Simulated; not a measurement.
WN2 (R-3m), axial (c/a) deformation path

Theory: DFT LDA, scalar-relativistic, plane waves, PAW. Settings: plane waves to 420 eV, k-mesh 24×24×24 (Γ-centred), Gaussian smearing 0.15 eV. Spin–orbit coupling is left out, which can shift energies with elements as heavy as these. No spin polarisation. Energies are free energies at this smearing, counted from the undisturbed cell; pressure is positive in compression.

The starting cell (as given, not relaxed at this level; it stands at -28.3 GPa, and it needn't be the usual structure):

```
W N
1.0
     1.44500    0.83427    5.46667
    -1.44500    0.83427    5.46667
     0.00000   -1.66854    5.46667
W N
1 2
Direct
  0.00000 0.00000 0.00000
  0.17700 0.17700 0.17700
  0.82300 0.82300 0.82300
```

At fixed volume and fractional coordinates, lengths along (0.000, 0.000, 1.000) are scaled against those across it; ρ is that ratio over its starting value. The cell is metallic on the mesh throughout. At -28 GPa the given cell is far from its own equilibrium, so these figures belong to a strongly strained crystal.

```csv
ρ,ΔE (meV/atom)
0.800,-76.5
0.850,-18.5
0.920,18.7
0.960,14.3
1.000,0.0
1.050,-26.4
1.100,-60.8
```

(1) Predict the pressure (GPa) at each point.

Results:

(1)
| ρ | pressure (GPa) |
| --- | --- |
| 0.800 | -37.1 |
| 0.850 | -35.0 |
| 0.920 | -31.8 |
| 0.960 | -30.2 |
| 1.000 | -28.3 |
| 1.050 | -25.8 |
| 1.100 | -23.1 |

Cost: 7 runs of about 3.4 core-minutes in all, on Intel Xeon 6975P-C (Granite Rapids) (shared hosts).